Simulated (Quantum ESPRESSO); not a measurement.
# AgI (F-43m) in Quantum ESPRESSO: further runs

The runs below take AgI through band structure, single point, equation of state, with PBE, LDA, PBEsol.

Everything below comes from runs of Quantum ESPRESSO 7.5. Logs are shortened: lines on timing, memory, paths and dates and some standing lists are left out, and cuts for length are marked.

### 1 Starting point

Symmetry: F-43m, No. 216, cubic system. Conventional cell: a = 6.473 Å, b = 6.473 Å, c = 6.473 Å, α = 90.00°, β = 90.00°, γ = 90.00°. I (site symmetry -43m) has 4 Ag at 2.80 Å as nearest neighbours. Ag (site symmetry -43m) has 4 I at 2.80 Å as nearest neighbours.

Measurements of this composition are mostly on another form, of space group No. 229.

### 2 Band structure, PBE, spin-orbit coupling, no magnetisation

Input file pw.in:

```
&CONTROL
  calculation = 'scf'
  prefix = 'pwscf'
  outdir = './tmp'
  pseudo_dir = './pseudo'
  tprnfor = .true.
  tstress = .true.
  disk_io = 'low'
/
&SYSTEM
  ibrav = 0
  nat = 2
  ntyp = 2
  ecutwfc = 82
  nbnd = 40
  occupations = 'smearing'
  smearing = 'fd'
  degauss = 0.00367493
  noncolin = .true.
  lspinorb = .true.
/
&ELECTRONS
  conv_thr = 4d-10
  electron_maxstep = 120
  mixing_beta = 0.5
/
ATOMIC_SPECIES
I    126.9045 I.upf
Ag   107.8682 Ag.upf
CELL_PARAMETERS bohr
   0.0000000000    6.1160986024    6.1160986024
   6.1160986024    0.0000000000    6.1160986024
   6.1160986024    6.1160986024    0.0000000000
ATOMIC_POSITIONS bohr
I      9.1741479035    9.1741479035    9.1741479035
Ag     0.0000000000    0.0000000000    0.0000000000
K_POINTS automatic
7 7 7 0 0 0
```

Input file bands.in:

```
&CONTROL
  calculation = 'bands'
  prefix = 'pwscf'
  outdir = './tmp'
  pseudo_dir = './pseudo'
  disk_io = 'low'
  verbosity = 'high'
/
&SYSTEM
  ibrav = 0
  nat = 2
  ntyp = 2
  ecutwfc = 82
  nbnd = 40
  occupations = 'smearing'
  smearing = 'fd'
  degauss = 0.00367493
  noncolin = .true.
  lspinorb = .true.
/
&ELECTRONS
  conv_thr = 1d-08
  electron_maxstep = 120
  mixing_beta = 0.5
  diago_full_acc = .true.
/
ATOMIC_SPECIES
I    126.9045 I.upf
Ag   107.8682 Ag.upf
CELL_PARAMETERS bohr
   0.0000000000    6.1160986024    6.1160986024
   6.1160986024    0.0000000000    6.1160986024
   6.1160986024    6.1160986024    0.0000000000
ATOMIC_POSITIONS bohr
I      9.1741479035    9.1741479035    9.1741479035
Ag     0.0000000000    0.0000000000    0.0000000000
K_POINTS crystal
60
 0.0000000000  0.0000000000  0.0000000000 1
 0.0625000000  0.0000000000  0.0625000000 1
 0.1250000000  0.0000000000  0.1250000000 1
 0.1875000000  0.0000000000  0.1875000000 1
 0.2500000000  0.0000000000  0.2500000000 1
 0.3125000000  0.0000000000  0.3125000000 1
 0.3750000000  0.0000000000  0.3750000000 1
 0.4375000000  0.0000000000  0.4375000000 1
 0.5000000000  0.0000000000  0.5000000000 1
 0.5000000000  0.0625000000  0.5625000000 1
 0.5000000000  0.1250000000  0.6250000000 1
 0.5000000000  0.1875000000  0.6875000000 1
 0.5000000000  0.2500000000  0.7500000000 1
 0.4375000000  0.3125000000  0.7500000000 1
 0.3750000000  0.3750000000  0.7500000000 1
 0.3375000000  0.3375000000  0.6750000000 1
 0.3000000000  0.3000000000  0.6000000000 1
 0.2625000000  0.2625000000  0.5250000000 1
 0.2250000000  0.2250000000  0.4500000000 1
 0.1875000000  0.1875000000  0.3750000000 1
 0.1500000000  0.1500000000  0.3000000000 1
 0.1125000000  0.1125000000  0.2250000000 1
 0.0750000000  0.0750000000  0.1500000000 1
 0.0375000000  0.0375000000  0.0750000000 1
 0.0000000000  0.0000000000  0.0000000000 1
 0.0625000000  0.0625000000  0.0625000000 1
 0.1250000000  0.1250000000  0.1250000000 1
 0.1875000000  0.1875000000  0.1875000000 1
 0.2500000000  0.2500000000  0.2500000000 1
 0.3125000000  0.3125000000  0.3125000000 1
 0.3750000000  0.3750000000  0.3750000000 1
 0.4375000000  0.4375000000  0.4375000000 1
 0.5000000000  0.5000000000  0.5000000000 1
 0.5250000000  0.4500000000  0.5250000000 1
 0.5500000000  0.4000000000  0.5500000000 1
 0.5750000000  0.3500000000  0.5750000000 1
 0.6000000000  0.3000000000  0.6000000000 1
 0.6250000000  0.2500000000  0.6250000000 1
 0.5833333333  0.2500000000  0.6666666667 1
 0.5416666667  0.2500000000  0.7083333333 1
 0.5000000000  0.2500000000  0.7500000000 1
 0.5000000000  0.2857142857  0.7142857143 1
 0.5000000000  0.3214285714  0.6785714286 1
 0.5000000000  0.3571428571  0.6428571429 1
 0.5000000000  0.3928571429  0.6071428571 1
 0.5000000000  0.4285714286  0.5714285714 1
 0.5000000000  0.4642857143  0.5357142857 1
 0.5000000000  0.5000000000  0.5000000000 1
 0.4821428571  0.4821428571  0.5357142857 1
 0.4642857143  0.4642857143  0.5714285714 1
 0.4464285714  0.4464285714  0.6071428571 1
 0.4285714286  0.4285714286  0.6428571429 1
 0.4107142857  0.4107142857  0.6785714286 1
 0.3928571429  0.3928571429  0.7142857143 1
 0.3750000000  0.3750000000  0.7500000000 1
 0.6250000000  0.2500000000  0.6250000000 1
 0.5937500000  0.1875000000  0.5937500000 1
 0.5625000000  0.1250000000  0.5625000000 1
 0.5312500000  0.0625000000  0.5312500000 1
 0.5000000000  0.0000000000  0.5000000000 1
```

Potentials or basis: PseudoDojo 0.4 FR PBE standard.

Run with:

```console
$ OMP_NUM_THREADS=1 pw.x -in pw.in > pw.out
$ OMP_NUM_THREADS=1 pw.x -in bands.in > bands.out
```

pw.out:

```text
This program is part of the open-source Quantum ESPRESSO suite
     for quantum simulation of materials; please cite
[... 6 lines left out ...]
     using ibrav=0 with symmetry is DISCOURAGED, use correct ibrav instead

     G-vector sticks info
     --------------------
     sticks:   dense  smooth     PW     G-vecs:    dense   smooth      PW
     Sum        1675    1675    499                45863    45863    6975

     Using Slab Decomposition

     bravais-lattice index     =            0
     lattice parameter (alat)  =       8.6495  a.u.
     unit-cell volume          =     457.5657 (a.u.)^3
     number of atoms/cell      =            2
     number of atomic types    =            2
     number of electrons       =        26.00
     number of Kohn-Sham states=           40
     kinetic-energy cutoff     =      82.0000  Ry
     charge density cutoff     =     328.0000  Ry
     scf convergence threshold =      4.0E-10
     mixing beta               =       0.5000
     number of iterations used =            8  plain     mixing
     Exchange-correlation= PBE
                           (   1   4   3   4   0   0   0)
     Non magnetic calculation with spin-orbit

     celldm(1)=   8.649470  celldm(2)=   0.000000  celldm(3)=   0.000000
     celldm(4)=   0.000000  celldm(5)=   0.000000  celldm(6)=   0.000000

     crystal axes: (cart. coord. in units of alat)
               a(1) = (   0.000000   0.707107   0.707107 )
               a(2) = (   0.707107   0.000000   0.707107 )
               a(3) = (   0.707107   0.707107   0.000000 )

     reciprocal axes: (cart. coord. in units 2 pi/alat)
               b(1) = ( -0.707107  0.707107  0.707107 )
               b(2) = (  0.707107 -0.707107  0.707107 )
               b(3) = (  0.707107  0.707107 -0.707107 )

     PseudoPot. # 1 for I  read from file:
     I.upf
     Pseudo is Norm-conserving + core correction, Zval =  7.0
     Generated using ONCVPSP code by D. R. Hamann
     Using radial grid of 1210 points, 10 beta functions with:
                l(1) =   0
                l(2) =   0
                l(3) =   1
                l(4) =   1
                l(5) =   1
                l(6) =   1
                l(7) =   2
                l(8) =   2
                l(9) =   2
               l(10) =   2

     PseudoPot. # 2 for Ag read from file:
     Ag.upf
     Pseudo is Norm-conserving + core correction, Zval = 19.0
     Generated using ONCVPSP code by D. R. Hamann
     Using radial grid of 1538 points, 10 beta functions with:
                l(1) =   0
                l(2) =   0
                l(3) =   1
                l(4) =   1
                l(5) =   1
                l(6) =   1
                l(7) =   2
                l(8) =   2
                l(9) =   2
               l(10) =   2

     atomic species   valence    mass     pseudopotential
     I                 7.00   126.90450     I ( 1.00)
     Ag               19.00   107.86820     Ag( 1.00)

     24 Sym. Ops. (no inversion) found

   Cartesian axes

     site n.     atom                  positions (alat units)
         1        I      tau(   1) = (   1.0606602   1.0606602   1.0606602  )
         2        Ag     tau(   2) = (   0.0000000   0.0000000   0.0000000  )

     number of k points=    20  Fermi-Dirac smearing, width (Ry)=  0.0037
                       cart. coord. in units 2pi/alat
        k(    1) = (   0.0000000   0.0000000   0.0000000), wk =   0.0029155
        k(    2) = (   0.1010153   0.1010153  -0.1010153), wk =   0.0233236
        k(    3) = (   0.2020305   0.2020305  -0.2020305), wk =   0.0233236
        k(    4) = (   0.3030458   0.3030458  -0.3030458), wk =   0.0233236
        k(    5) = (   0.2020305  -0.0000000   0.0000000), wk =   0.0174927
        k(    6) = (   0.3030458   0.1010153  -0.1010153), wk =   0.0699708
[... 12 lines left out ...]
        k(   19) = (  -0.1010153  -0.5050763   0.7071068), wk =   0.0699708
        k(   20) = (   0.0000000  -0.4040610   0.6060915), wk =   0.0699708

     Dense  grid:    45863 G-vectors     FFT dimensions: (  50,  50,  50)

     Initial potential from superposition of free atoms

     starting charge      25.9995, renormalised to      26.0000
     Starting wfcs are   28 randomized atomic wfcs +   12 random wfcs

     Self-consistent Calculation

     iteration #  1     ecut=    82.00 Ry     beta= 0.50
     Davidson diagonalization with overlap
     ethr =  1.00E-02,  avg # of iterations =  5.5

     Threshold (ethr) on eigenvalues was too large:
     Diagonalizing with lowered threshold

     Davidson diagonalization with overlap
     ethr =  8.56E-05,  avg # of iterations =  5.7

     total energy              =    -335.93016458 Ry
     estimated scf accuracy    <       0.02363820 Ry
[... 57 lines left out ...]
     iteration # 10     ecut=    82.00 Ry     beta= 0.50
     Davidson diagonalization with overlap
     ethr =  2.25E-12,  avg # of iterations =  2.0

     End of self-consistent calculation

          k = 0.0000 0.0000 0.0000 (  5769 PWs)   bands (ev):

   -84.7869 -84.7869 -51.8319 -51.8319 -46.7466 -46.7466 -46.7466 -46.7466
    -7.0733  -7.0733   1.3628   1.3628   1.4883   1.4883   1.4883   1.4883
     2.7040   2.7040   2.7040   2.7040   5.3662   5.3662   6.0115   6.0115
     6.0115   6.0115   7.1242   7.1242  11.3469  11.3469  11.6237  11.6237
    11.6237  11.6237  14.8445  14.8445  15.9488  15.9488  15.9488  15.9488
[... 19 lines left out ...]
   -84.7869 -84.7869 -51.8320 -51.8320 -46.7469 -46.7469 -46.7466 -46.7466
    -6.7887  -6.7887   1.3529   1.3529   1.5871   1.6182   1.7835   1.7835
     2.4961   2.4961   2.7836   2.8448   3.0901   3.0901   4.9321   4.9321
     5.2438   5.2819   8.5417   8.5417  11.9757  11.9757  12.0865  12.0913
    12.8111  12.8111  15.0011  15.0011  16.3077  16.3077  16.4084  16.4240

          k = 0.2020-0.0000 0.0000 (  5765 PWs)   bands (ev):

   -84.7869 -84.7869 -51.8320 -51.8320 -46.7466 -46.7466 -46.7466 -46.7466
    -7.0015  -7.0015   1.3360   1.3360   1.4875   1.4875   1.5737   1.5737
     2.6474   2.6474   2.7418   2.7418   4.9094   4.9094   5.3413   5.3413
     5.6161   5.6161   8.1870   8.1870  10.7881  10.7881  12.0237  12.0237
    12.1314  12.1314  14.1659  14.1659  16.0559  16.0559  16.2166  16.2166
[... 35 lines left out ...]
   -84.7869 -84.7869 -51.8320 -51.8320 -46.7467 -46.7467 -46.7466 -46.7466
    -6.9422  -6.9408   1.3108   1.3598   1.5067   1.5463   1.5823   1.6144
     2.6205   2.6683   2.6775   2.7972   4.3164   4.3929   4.9513   5.0891
     5.5923   5.6486   8.5578   8.6250  11.0905  11.1674  11.8994  11.9276
    12.0618  12.1073  14.4979  14.5113  15.4086  15.4185  16.5778  16.6296

          k = 0.4041-0.0000 0.0000 (  5746 PWs)   bands (ev):

   -84.7869 -84.7869 -51.8320 -51.8320 -46.7468 -46.7468 -46.7467 -46.7467
    -6.8346  -6.8346   1.2205   1.2205   1.6067   1.6067   1.7958   1.7958
     2.5869   2.5869   2.7997   2.7997   4.0830   4.0830   4.5160   4.5160
     4.8424   4.8424   9.4082   9.4082   9.8866   9.8866  13.1533  13.1533
    13.3887  13.3887  13.4731  13.4731  16.3475  16.3475  18.6375  18.6375
[... 11 lines left out ...]
   -84.7869 -84.7869 -51.8321 -51.8320 -46.7470 -46.7468 -46.7468 -46.7467
    -6.7033  -6.6972   1.3577   1.3686   1.6616   1.7527   1.9732   2.0766
     2.4667   2.4914   2.8460   2.8496   2.9915   3.1047   3.9104   3.9851
     4.5019   4.5343   9.6743   9.7548  10.8886  11.0863  12.8341  13.0641
    13.4124  13.4395  14.5968  14.7603  16.3626  16.3637  18.0684  18.0758

          k = 0.0000-0.4041 0.4041 (  5732 PWs)   bands (ev):

   -84.7869 -84.7869 -51.8321 -51.8320 -46.7469 -46.7468 -46.7467 -46.7467
    -6.7382  -6.7322   1.4197   1.4264   1.6349   1.6723   1.8646   1.8927
     2.4218   2.5269   2.7924   2.8471   3.1419   3.3644   3.8563   4.0184
     4.8425   4.9028   9.6914   9.8524  11.2532  11.4215  12.2414  12.5183
    12.8675  12.8787  15.1029  15.1099  15.2859  15.4051  18.2813  18.2841

          k = 0.6061-0.0000 0.0000 (  5742 PWs)   bands (ev):

   -84.7869 -84.7869 -51.8321 -51.8321 -46.7469 -46.7469 -46.7467 -46.7467
    -6.6947  -6.6947   1.1461   1.1461   1.7572   1.7572   2.0587   2.0587
     2.6109   2.6109   2.9210   2.9210   3.3796   3.3796   3.8775   3.8775
     4.2634   4.2634   9.4177   9.4177   9.6481   9.6481  13.9716  13.9716
    15.0397  15.0397  15.1315  15.1315  16.6626  16.6626  18.3133  18.3133

          k =-0.0000-0.6061 0.6061 (  5742 PWs)   bands (ev):

   -84.7869 -84.7869 -51.8321 -51.8321 -46.7470 -46.7469 -46.7468 -46.7467
    -6.6767  -6.6725   1.2026   1.2219   1.7461   1.8095   2.0085   2.1975
     2.5050   2.7397   2.9643   2.9846   3.0294   3.0967   3.7674   3.8000
     4.1840   4.2067   9.5590   9.5645   9.9905  10.1107  13.8168  13.8550
    14.6750  14.6959  14.8538  15.1480  16.9118  16.9331  17.9855  18.0777

          k = 0.4041 0.2020 0.0000 (  5742 PWs)   bands (ev):

   -84.7869 -84.7869 -51.8320 -51.8320 -46.7469 -46.7468 -46.7467 -46.7467
    -6.8055  -6.8020   1.2829   1.3330   1.5931   1.6314   1.7197   1.8334
     2.5369   2.6469   2.7356   2.8467   3.6132   3.7412   4.2384   4.4795
     4.8891   5.0379   9.5201   9.6797  10.6201  10.6937  11.8861  11.9680
    13.1844  13.3307  14.3417  14.4013  16.8469  16.8690  17.7177  17.8169
[... 11 lines left out ...]
   -84.7869 -84.7869 -51.8321 -51.8320 -46.7470 -46.7469 -46.7468 -46.7467
    -6.6930  -6.6876   1.2732   1.2986   1.6865   1.8007   1.9026   2.1521
     2.4569   2.7564   2.7985   2.9403   3.1114   3.2735   3.7310   3.9397
     4.1768   4.3200   9.9695  10.1441  10.1897  10.2295  12.6765  12.7604
    14.1575  14.2070  15.0946  15.3198  17.1908  17.2510  17.6387  17.6803

          k = 0.0000-0.4041 0.6061 (  5732 PWs)   bands (ev):

   -84.7869 -84.7869 -51.8321 -51.8320 -46.7470 -46.7468 -46.7468 -46.7468
    -6.6846  -6.6776   1.4047   1.4290   1.6032   1.8080   2.0085   2.0560
     2.4304   2.6032   2.8219   2.8978   3.0514   3.1678   3.6427   3.7574
     4.2560   4.3429  10.1259  10.3325  10.9322  11.0977  12.3413  12.4493
    13.2147  13.3346  15.0444  15.2900  16.5970  16.6528  18.3099  18.4184

     the Fermi energy is     6.5900 ev

!    total energy              =    -335.93801813 Ry
     estimated scf accuracy    <          5.2E-12 Ry
     smearing contrib. (-TS)   =      -0.00000001 Ry
     internal energy E=F+TS    =    -335.93801812 Ry

     The total energy is F=E-TS. E is the sum of the following terms:
     one-electron contribution =    -234.71822690 Ry
     hartree contribution      =     124.23724898 Ry
     xc contribution           =     -54.34236772 Ry
     ewald contribution        =    -171.11467248 Ry

     convergence has been achieved in  10 iterations

     Forces acting on atoms (cartesian axes, Ry/au):

     atom    1 type  1   force =     0.00000000   -0.00000000    0.00000000
     atom    2 type  2   force =    -0.00000000    0.00000000   -0.00000000

     Total force =     0.000000     Total SCF correction =     0.000000

     Computing stress (Cartesian axis) and pressure

          total   stress  (Ry/bohr**3)                   (kbar)     P=       23.11
   0.00015713  -0.00000000  -0.00000000           23.11       -0.00       -0.00
  -0.00000000   0.00015713  -0.00000000           -0.00       23.11       -0.00
  -0.00000000  -0.00000000   0.00015713           -0.00       -0.00       23.11

=------------------------------------------------------------------------------=
   JOB DONE.
=------------------------------------------------------------------------------=
```

Run time: 9.3 min. Hardware: 1 thread of Arm Neoverse V1, shared host; peak memory 0.5 GiB.

Results:

* Free energy: -4570.6696 eV
* Pressure: 2.3 GPa
* Band gap on the k mesh: 1.11 eV, direct
* Band gap along the path: 1.11 eV, direct

Levels at the corners of the path, in eV from the valence-band top:
| point | band 24 | band 25 | band 26 | band 27 | band 28 | band 29 |
| --- | --- | --- | --- | --- | --- | --- |
| Γ | 0.00 | 0.00 | 0.00 | 1.11 | 1.11 | 5.34 |
| X | -2.24 | -1.83 | -1.83 | 3.36 | 3.36 | 3.61 |
| W | -2.39 | -1.84 | -1.83 | 4.35 | 4.72 | 4.97 |
| K | -2.21 | -1.66 | -1.61 | 3.67 | 3.72 | 4.68 |
| Γ | 0.00 | 0.00 | 0.00 | 1.11 | 1.11 | 5.34 |
| L | -1.11 | -0.79 | -0.79 | 2.53 | 2.53 | 5.95 |
| U | -2.21 | -1.66 | -1.61 | 3.67 | 3.72 | 4.68 |
| W | -2.39 | -1.84 | -1.83 | 4.35 | 4.72 | 4.97 |
| L | -1.11 | -0.79 | -0.79 | 2.53 | 2.53 | 5.95 |
| K | -2.21 | -1.66 | -1.61 | 3.67 | 3.72 | 4.68 |
| U | -2.21 | -1.66 | -1.61 | 3.67 | 3.72 | 4.68 |
| X | -2.24 | -1.83 | -1.83 | 3.36 | 3.36 | 3.61 |

### 3 Band structure, LDA

Input file pw.in:

```
&CONTROL
  calculation = 'scf'
  prefix = 'pwscf'
  outdir = './tmp'
  pseudo_dir = './pseudo'
  tprnfor = .true.
  tstress = .true.
  disk_io = 'low'
/
&SYSTEM
  ibrav = 0
  nat = 2
  ntyp = 2
  ecutwfc = 86
  nbnd = 20
  occupations = 'smearing'
  smearing = 'fd'
  degauss = 0.00367493
/
&ELECTRONS
  conv_thr = 4d-10
  electron_maxstep = 120
  mixing_beta = 0.5
/
ATOMIC_SPECIES
I    126.9045 I.upf
Ag   107.8682 Ag.upf
CELL_PARAMETERS angstrom
   0.0000000000    3.2365000000    3.2365000000
   3.2365000000    0.0000000000    3.2365000000
   3.2365000000    3.2365000000    0.0000000000
ATOMIC_POSITIONS crystal
I      0.7500000000    0.7500000000    0.7500000000
Ag     0.0000000000    0.0000000000    0.0000000000
K_POINTS automatic
7 7 7 0 0 0
```

Edit bands.in of step 2 so:

```diff
@@ -12,4 +12,4 @@
   ntyp = 2
-  ecutwfc = 82
-  nbnd = 40
+  ecutwfc = 86
+  nbnd = 20
   occupations = 'smearing'
@@ -17,4 +17,2 @@
   degauss = 0.00367493
-  noncolin = .true.
-  lspinorb = .true.
 /
@@ -29,8 +27,8 @@
 Ag   107.8682 Ag.upf
-CELL_PARAMETERS bohr
-   0.0000000000    6.1160986024    6.1160986024
-   6.1160986024    0.0000000000    6.1160986024
-   6.1160986024    6.1160986024    0.0000000000
-ATOMIC_POSITIONS bohr
-I      9.1741479035    9.1741479035    9.1741479035
+CELL_PARAMETERS angstrom
+   0.0000000000    3.2365000000    3.2365000000
+   3.2365000000    0.0000000000    3.2365000000
+   3.2365000000    3.2365000000    0.0000000000
+ATOMIC_POSITIONS crystal
+I      0.7500000000    0.7500000000    0.7500000000
 Ag     0.0000000000    0.0000000000    0.0000000000
```

Potentials or basis: PseudoDojo 0.4.1 SR LDA standard.

Run with:

```console
$ OMP_NUM_THREADS=1 pw.x -in pw.in > pw.out
$ OMP_NUM_THREADS=1 pw.x -in bands.in > bands.out
```

Wall time 2.4 min (1 thread of Arm Neoverse V1, shared host); peak memory 0.16 GiB.

The run converged. Its results:

- Free energy: -4571.8168 eV
- Pressure: -2.0 GPa
- Band gap on the k mesh: 1.05 eV, direct
- Band gap along the path: 1.05 eV, direct

Levels at the corners of the path, in eV from the valence-band top:
| point | band 11 | band 12 | band 13 | band 14 | band 15 | band 16 |
| --- | --- | --- | --- | --- | --- | --- |
| Γ | 0.00 | 0.00 | 0.00 | 1.05 | 5.64 | 5.64 |
| X | -2.68 | -1.84 | -1.84 | 3.39 | 3.70 | 8.28 |
| W | -2.81 | -2.23 | -1.68 | 4.66 | 5.05 | 6.24 |
| K | -2.86 | -2.07 | -1.46 | 3.76 | 4.86 | 7.49 |
| Γ | 0.00 | 0.00 | 0.00 | 1.05 | 5.64 | 5.64 |
| L | -2.99 | -0.74 | -0.74 | 2.54 | 6.14 | 6.14 |
| U | -2.86 | -2.07 | -1.46 | 3.76 | 4.86 | 7.49 |
| W | -2.81 | -2.23 | -1.68 | 4.66 | 5.05 | 6.24 |
| L | -2.99 | -0.74 | -0.74 | 2.54 | 6.14 | 6.14 |
| K | -2.86 | -2.07 | -1.46 | 3.76 | 4.86 | 7.49 |
| U | -2.86 | -2.07 | -1.46 | 3.76 | 4.86 | 7.49 |
| X | -2.68 | -1.84 | -1.84 | 3.39 | 3.70 | 8.28 |

Caveat: spin-orbit coupling is left out, which moves the levels of the heavy elements. A hybrid or GW would open this gap; LDA tends to underestimate it.

### 4 Single point, LDA, 31.87 Å³/atom

Edit pw.in of step 3 so:

```diff
@@ -7,3 +7,3 @@
   tstress = .true.
-  disk_io = 'low'
+  disk_io = 'nowf'
 /
@@ -28,5 +28,5 @@
 CELL_PARAMETERS angstrom
-   0.0000000000    3.2365000000    3.2365000000
-   3.2365000000    0.0000000000    3.2365000000
-   3.2365000000    3.2365000000    0.0000000000
+   0.0000000000    3.1704304409    3.1704304409
+   3.1704304409    0.0000000000    3.1704304409
+   3.1704304409    3.1704304409    0.0000000000
 ATOMIC_POSITIONS crystal
```

Run with:

```console
$ OMP_NUM_THREADS=1 pw.x -in pw.in > pw.out
```

It took 55 s on 1 thread of Arm Neoverse V1, shared host; peak memory 0.11 GiB.

The run converged. Its results:

- Free energy: -4571.8394 eV
- Pressure: 0.3 GPa
- Band gap on the k mesh: 1.06 eV, direct

Caveat: spin-orbit coupling is left out, which moves the levels of the heavy elements.

[end of part 1 of 2]
